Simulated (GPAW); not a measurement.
# Sn2Pt (Fm-3m) in GPAW: notebook, part 2 of 2

GPAW 26.7.0. The steps go on from the part before.

**3. Band structure, LDA**

run.py reads:

```python
from ase import Atoms
from ase.dft.bandgap import bandgap
from ase.io import write
from ase.units import GPa
from gpaw import GPAW, PW

atoms = Atoms(['Pt', 'Sn', 'Sn'],
              cell=[[0.0, 3.2125, 3.2125],
                    [3.2125, 0.0, 3.2125],
                    [3.2125, 3.2125, 0.0]],
              scaled_positions=[[0.0, 0.0, 0.0],
                                [0.75, 0.75, 0.75],
                                [0.25, 0.25, 0.25]],
              pbc=True)

calc = GPAW(mode=PW(600),
            xc='LDA',
            kpts={'size': (7, 7, 7), 'gamma': True},
            occupations={'name': 'fermi-dirac', 'width': 0.05},
            nbands=36,
            convergence={'density': 1e-05, 'energy': 1e-05},
            maxiter=150,
            txt='gpaw.txt')
atoms.calc = calc
energy = atoms.get_potential_energy()
forces = atoms.get_forces()
stress = atoms.get_stress()
calc.write('gs.gpw')
write('result.traj', atoms)
print(f'Energy: {energy:.6f} eV')
print('Forces (eV/A):')
print(forces.round(4))
print('Stress (GPa):', (stress / GPa).round(3))
print('Fermi level:', round(calc.get_fermi_level(), 4), 'eV')
print(f'Gap: {bandgap(calc)[0]:.4f} eV, direct: {bandgap(calc, direct=True)[0]:.4f} eV')

path = atoms.cell.bandpath('GXWKGLUWLK,UX', npoints=100, eps=1e-4)
bs_calc = calc.fixed_density(kpts=path, symmetry='off', nbands=53,
                             convergence={'bands': 'CBM+6.0', 'eigenstates': 1e-6}, txt='bands.txt')
bs = bs_calc.band_structure()
bs.write('bs.json')
print(f'Gap on the path: {bandgap(bs_calc)[0]:.4f} eV')
```

Potentials or basis: the program's PAW data sets (release 1.2.1) made for this functional, pw.

Run with:

```bash
> OMP_NUM_THREADS=1 python run.py
```

gpaw.txt:

```text
__  _  _
 | _ |_)|_||  |
 |__||  | ||/\| - 26.7.0

Input parameters:
  mode=PW(ecut=600.0),
  convergence={'density': 1e-05, 'energy': 1e-05},
  kpts=MonkhorstPack(size=(7, 7, 7), gamma=True),
  maxiter=150,
  nbands=36,
  occupations=Occupations(name='fermi-dirac', width=0.05),
  xc=XC(name='LDA')

Diagonalizing LCAO Hamiltonian
Converting LCAO to pw mode

                      Sn

            Sn

       Pt

Atoms  # Å, Bohr magnetons
|   | symbol |        x |        y |        z |    initial magnetic moments |
|---|--------|----------|----------|----------|-----------------------------|
| 0 |     Pt | 0.000000 | 0.000000 | 0.000000 | ( 0.0000,  0.0000,  0.0000) |
| 1 |     Sn | 4.818750 | 4.818750 | 4.818750 | ( 0.0000,  0.0000,  0.0000) |
| 2 |     Sn | 1.606250 | 1.606250 | 1.606250 | ( 0.0000,  0.0000,  0.0000) |

Unit cell  # Å
| periodic |        x |        y |        z |  lengths |    angles |
|----------|----------|----------|----------|----------|-----------|
|      yes | 0.000000 | 3.212500 | 3.212500 | 4.543161 | 60.000000 |
|      yes | 3.212500 | 0.000000 | 3.212500 | 4.543161 | 60.000000 |
|      yes | 3.212500 | 3.212500 | 0.000000 | 4.543161 | 60.000000 |

Number of symmetries: 48
Symmetry operations  # r_c * U_cc + t_c -> r_c
|    | kind |            matrix            |
|----|------|------------------------------|
|  0 |  σ   |  1, 0, 0,  1, 0,-1,  1,-1, 0 |
|  1 |  C2  |  1, 0, 0,  1,-1, 0,  1, 0,-1 |
|  2 |  E   |  1, 0, 0,  0, 1, 0,  0, 0, 1 |
|  3 |  σ   |  1, 0, 0,  0, 0, 1,  0, 1, 0 |
|  4 |  C4  |  1, 0,-1,  1, 0, 0,  1,-1, 0 |
|  5 |  S6  |  1, 0,-1,  1,-1, 0,  1, 0, 0 |
|  6 |  σ   |  1, 0,-1,  0, 1,-1,  0, 0,-1 |
|  7 |  C3  |  1, 0,-1,  0, 0,-1,  0, 1,-1 |
|  8 |  S6  |  1,-1, 0,  1, 0, 0,  1, 0,-1 |
|  9 |  C4  |  1,-1, 0,  1, 0,-1,  1, 0, 0 |
| 10 |  C3  |  1,-1, 0,  0,-1, 1,  0,-1, 0 |
| 11 |  σ   |  1,-1, 0,  0,-1, 0,  0,-1, 1 |
| 12 |  σ   |  0, 1, 0,  1, 0, 0,  0, 0, 1 |
| 13 |  C4  |  0, 1, 0,  0, 1,-1, -1, 1, 0 |
| 14 |  C3  |  0, 1, 0,  0, 0, 1,  1, 0, 0 |
| 15 |  S6  |  0, 1, 0, -1, 1, 0,  0, 1,-1 |
| 16 |  C2  |  0, 1,-1,  1, 0,-1,  0, 0,-1 |
| 17 |  σ   |  0, 1,-1,  0, 1, 0, -1, 1, 0 |
| 18 |  S4  |  0, 1,-1,  0, 0,-1,  1, 0,-1 |
| 19 |  C4  |  0, 1,-1, -1, 1, 0,  0, 1, 0 |
| 20 |  C3  |  0, 0, 1,  1, 0, 0,  0, 1, 0 |
| 21 |  σ   |  0, 0, 1,  0, 1, 0,  1, 0, 0 |
| 22 |  S6  |  0, 0, 1,  0,-1, 1, -1, 0, 1 |
| 23 |  C4  |  0, 0, 1, -1, 0, 1,  0,-1, 1 |
| 24 |  S4  |  0, 0,-1,  1, 0,-1,  0, 1,-1 |
| 25 |  C3  |  0, 0,-1,  0, 1,-1,  1, 0,-1 |
| 26 |  C2  |  0, 0,-1,  0,-1, 0, -1, 0, 0 |
| 27 |  S6  |  0, 0,-1, -1, 0, 0,  0,-1, 0 |
| 28 |  S4  |  0,-1, 1,  1,-1, 0,  0,-1, 0 |
| 29 |  C4  |  0,-1, 1,  0, 0, 1, -1, 0, 1 |
| 30 |  C2  |  0,-1, 1,  0,-1, 0,  1,-1, 0 |
| 31 |  σ   |  0,-1, 1, -1, 0, 1,  0, 0, 1 |
| 32 |  C3  |  0,-1, 0,  1,-1, 0,  0,-1, 1 |
| 33 |  S6  |  0,-1, 0,  0, 0,-1, -1, 0, 0 |
| 34 |  S4  |  0,-1, 0,  0,-1, 1,  1,-1, 0 |
| 35 |  C2  |  0,-1, 0, -1, 0, 0,  0, 0,-1 |
| 36 |  C2  | -1, 1, 0,  0, 1, 0,  0, 1,-1 |
| 37 |  S6  | -1, 1, 0,  0, 1,-1,  0, 1, 0 |
| 38 |  S4  | -1, 1, 0, -1, 0, 1, -1, 0, 0 |
| 39 |  C3  | -1, 1, 0, -1, 0, 0, -1, 0, 1 |
| 40 |  S6  | -1, 0, 1,  0, 0, 1,  0,-1, 1 |
| 41 |  C2  | -1, 0, 1,  0,-1, 1,  0, 0, 1 |
| 42 |  C3  | -1, 0, 1, -1, 1, 0, -1, 0, 0 |
| 43 |  S4  | -1, 0, 1, -1, 0, 0, -1, 1, 0 |
| 44 |  C2  | -1, 0, 0,  0, 0,-1,  0,-1, 0 |
| 45 |  i   | -1, 0, 0,  0,-1, 0,  0, 0,-1 |
| 46 |  σ   | -1, 0, 0, -1, 1, 0, -1, 0, 1 |
| 47 |  C2  | -1, 0, 0, -1, 0, 1, -1, 1, 0 |

BZ-sampling:
  Number of BZ points: 343
  Number of IBZ points: 20

  Monkhorst-Pack size: [7, 7, 7]
  Monkhorst-Pack shift: [0, 0, 0]

K-points  # in reciprocal-cell coordinates
|     |                                coordinates |     weight |
|-----|--------------------------------------------|------------|
|   0 | (  0.00000000,   0.00000000,   0.00000000) | 0.00291545 |
|   1 | (  0.14285714,   0.14285714,   0.00000000) | 0.01749271 |
|   2 | (  0.14285714,   0.14285714,   0.14285714) | 0.02332362 |
|   3 | (  0.28571429,   0.14285714,   0.14285714) | 0.03498542 |
|   4 | (  0.28571429,   0.28571429,   0.00000000) | 0.01749271 |
|   5 | (  0.28571429,   0.28571429,   0.14285714) | 0.06997085 |
|   6 | (  0.28571429,   0.28571429,   0.28571429) | 0.02332362 |
|   7 | (  0.42857143,  -0.28571429,  -0.28571429) | 0.03498542 |
|   8 | (  0.42857143,   0.28571429,  -0.42857143) | 0.13994169 |
|   9 | (  0.42857143,   0.28571429,  -0.28571429) | 0.06997085 |
| ... |                                            |            |
|  19 | (  0.42857143,   0.42857143,   0.42857143) | 0.02332362 |

Plane wave coefficients: 2229
Cutoff: 600.0 eV

Spin-components: 1 (collinear spins)
Bands:           36
Projectors:      18
Spin-degeneracy: 2
Datatype:        complex128

Parallelization:
  kpt:    1
  domain: 1
  band:   1

Density:
  Valence electrons: 44.0
  Components: 1
  Grid points: [27 27 27]
  Charge: 0.0  # |e|

Potential:
  Grid points: [27 27 27]

species:
  Pt:
    name:    Platinum
    Z:       78.0
    valence: 16
    core:    62
    charge:  0.0  # [|e|]
    compensation charges:
      type: gauss
      rc: 0.41  # [Å]
      lmax: 2
    cutoffs:
      filter: 2.26  # [Å]
      core: 2.26  # [Å]
    projectors
    | kind |    occ | energy [eV] | rcut [Å] |
    |------|--------|-------------|----------|
    |   6s |  1.000 |      -5.930 |    1.307 |
    |   5p |  6.000 |     -56.318 |    1.371 |
    |   6p |  0.000 |      -0.962 |    1.371 |
    |   5d |  9.000 |      -6.387 |    1.307 |
    |    s |        |      21.281 |    1.307 |
    |    d |        |      20.825 |    1.307 |

    Using partial waves for Pt as LCAO basis

  Sn:
    name:    Tin
    Z:       50.0
    valence: 14
    core:    36
    charge:  0.0  # [|e|]
    compensation charges:
      type: gauss
      rc: 0.38  # [Å]
      lmax: 2
    cutoffs:
      filter: 2.23  # [Å]
      core: 2.35  # [Å]
    projectors
    | kind |    occ | energy [eV] | rcut [Å] |
    |------|--------|-------------|----------|
    |   5s |  2.000 |     -10.799 |    1.201 |
    |   5p |  2.000 |      -3.869 |    1.270 |
    |   4d | 10.000 |     -25.910 |    1.185 |
    |    s |        |      16.413 |    1.201 |
    |    p |        |      23.342 |    1.270 |
    |    d |        |       1.302 |    1.185 |

    Using partial waves for Sn as LCAO basis

Reference energy: -835827.922491  # eV

eigensolver:
  PPCG
  Converge bands: occupied
  niter=2

density mixing:
  MSR1-Mixer
  Pratt-step length: 0.05
  Maximum mixing coefficient: 0.75
  Old densities: 10
  SVD Regularization: 0.005
  Good broyden scale: 1.0
  Trust region scale: 1.0
  Backstep threshold: 4.0
  History deletion threshold: 6.0
  Fourier metric: weight=20.0, sigma=0.015

occupation numbers:
  Fermi-Dirac:
    width: 0.0500  # eV

poisson solver:
  ecut: 4800.0  # eV

xc functional:
  name: None

convergence criteria:
- Maximum integral of absolute [dens]ity change: 1e-05 electrons / valence electron
- Maximum [total energy] change in last 3 cyles: 1e-05 eV / valence electron
- Maximum integral of absolute [eigenst]ate change: 4e-08 eV^2 / valence electron
maximum number of iterations: 150

SCF iterations
|iter     | |      energy | eigst |  dens |
|---------|-|-------------|-------|-------|
|iter:   1| |  -19.264215 | +0.41 |       |
|iter:   2| |  -19.222176 | -1.66 | -1.32 |
|iter:   3| |  -18.752083 | -2.03 | -1.35 |
|iter:   4| |  -18.742326 | -3.08 | -2.10 |
|iter:   5| |  -18.735763 | -3.76 | -2.24 |
|iter:   6| |  -18.735356 | -4.42 | -2.67 |
|iter:   7| |  -18.735358c| -6.30 | -3.96 |
|iter:   8| |  -18.735359c| -6.82 | -4.13 |
|iter:   9| |  -18.735358c| -8.58c| -4.83 |
|iter:  10| |  -18.735358c| -9.52c| -5.87c|

Converged in 10 steps
Energy contributions relative to reference atoms: (reference = -835827.922491)

Energy contributions:
  Kinetic:           4.815595
  Coulomb:          -4.954261
  Zero:             -0.606870
  External:          0.000000
  Xc:              -17.984959
  Entropy:          -0.009726
  Spinorbit:         0.000000
  ----------------------------
  Free energy:     -18.740221
  Extrapolated:    -18.735358

dipole moment: (-22.094024, -22.094024, -22.094024)  # |e|*Ang

Fermi level: 8.829
Eigenvalues  # (at kpt = [0.000, 0.000, 0.000])
| band index |      eig [eV] | occ [0-2] |
|------------|---------------|-----------|
|          0 |       -44.529 |     2.000 |
|        ... |               |           |
|         12 |       -12.674 |     2.000 |
|         13 |        -3.079 |     2.000 |
|         14 |         3.463 |     2.000 |
|         15 |         3.463 |     2.000 |
|         16 |         3.463 |     2.000 |
|         17 |         5.147 |     2.000 |
[... 8 lines left out ...]
|         26 |        12.788 |     0.000 |
|         27 |        12.788 |     0.000 |
|        ... |               |           |
|         35 |        25.345 |     0.000 |

No gap
No difference between direct/indirect transitions

Forces  # eV/Ang
|        x |        y |        z |
|----------|----------|----------|
|  0.00000 | -0.00000 | -0.00000 |  # Pt   0
| -0.00000 | -0.00000 |  0.00000 |  # Sn   1
|  0.00000 | -0.00000 | -0.00000 |  # Sn   2

Stress tensor  # eV/Ang^3
|         x |         y |         z |
|-----------|-----------|-----------|
|  0.008659 | -0.000000 | -0.000000 |
| -0.000000 |  0.008659 | -0.000000 |
| -0.000000 | -0.000000 |  0.008659 |

# Writing to gs.gpw (mode='')
```

Results:

```
Free energy             : -18.7402 eV
Pressure                : -1.4 GPa
Band gap along the path : none (metal or under the smearing width)
```

Levels at the corners of the path, in eV from the Fermi level:
| point | band 18 | band 19 | band 20 | band 21 | band 22 | band 23 | band 24 | band 25 | band 26 | band 27 |
| --- | --- | --- | --- | --- | --- | --- | --- | --- | --- | --- |
| Γ | -3.68 | -3.68 | -3.11 | 2.32 | 2.32 | 2.32 | 2.67 | 2.67 | 2.67 | 3.96 |
| X | -3.99 | -3.58 | -3.56 | -3.45 | -3.45 | -0.68 | 2.05 | 6.97 | 6.97 | 7.38 |
| W | -3.98 | -3.76 | -3.76 | -3.57 | -2.29 | 2.07 | 2.07 | 4.28 | 5.01 | 6.29 |
| K | -4.14 | -4.08 | -3.69 | -3.04 | -2.33 | 0.22 | 3.57 | 4.59 | 4.94 | 6.98 |
| Γ | -3.68 | -3.68 | -3.11 | 2.32 | 2.32 | 2.32 | 2.67 | 2.67 | 2.67 | 3.96 |
| L | -4.14 | -3.65 | -3.65 | -0.72 | -0.72 | 0.61 | 0.86 | 2.69 | 2.69 | 7.88 |
| U | -4.14 | -4.08 | -3.69 | -3.04 | -2.33 | 0.22 | 3.57 | 4.59 | 4.94 | 6.98 |
| W | -3.98 | -3.76 | -3.76 | -3.57 | -2.29 | 2.07 | 2.07 | 4.28 | 5.01 | 6.29 |
| L | -4.14 | -3.65 | -3.65 | -0.72 | -0.72 | 0.61 | 0.86 | 2.69 | 2.69 | 7.88 |
| K | -4.14 | -4.08 | -3.69 | -3.04 | -2.33 | 0.22 | 3.57 | 4.59 | 4.94 | 6.98 |
| U | -4.14 | -4.08 | -3.69 | -3.04 | -2.33 | 0.22 | 3.57 | 4.59 | 4.94 | 6.98 |
| X | -3.99 | -3.58 | -3.56 | -3.45 | -3.45 | -0.68 | 2.05 | 6.97 | 6.97 | 7.38 |

Caveat: spin-orbit coupling is left out, which moves the levels of the heavy elements.

**4. For comparison**

An earlier run on the cell as given: functional PBEsol; potentials or basis PAW data sets generated in the run's folder for this functional; cutoff 600 eV; basis pw; k mesh 7 × 7 × 7; occupations fermi-dirac, width 0.05 eV; no spin polarisation.

- Pressure: 1.3 GPa
- Band gap on the k mesh: none (metal or under the smearing width)

**5. The runs side by side**

| task | level | potentials or basis | band path | band points | pressure (GPa) |
| --- | --- | --- | --- | --- | --- |
| band structure | PBEsol | PAW data sets generated in the run's folder for this functional, pw | GXWKGLUWLK,UX | 100 | 1.3 |
| band structure | LDA | the program's PAW data sets (release 1.2.1) made for this functional, pw | GXWKGLUWLK,UX | 100 | -1.4 |
| single point | PBEsol | PAW data sets generated in the run's folder for this functional, pw | - | - | 1.3 |

Alike in all rows: no spin polarisation; cell as given; k mesh 7 × 7 × 7; cutoff (eV) 600; smearing fermi-dirac 0.05 eV.

Caveats: spin-orbit coupling is left out, which moves the levels of the heavy elements (some runs).

Absolute energies hang on the potentials; compare differences alone.
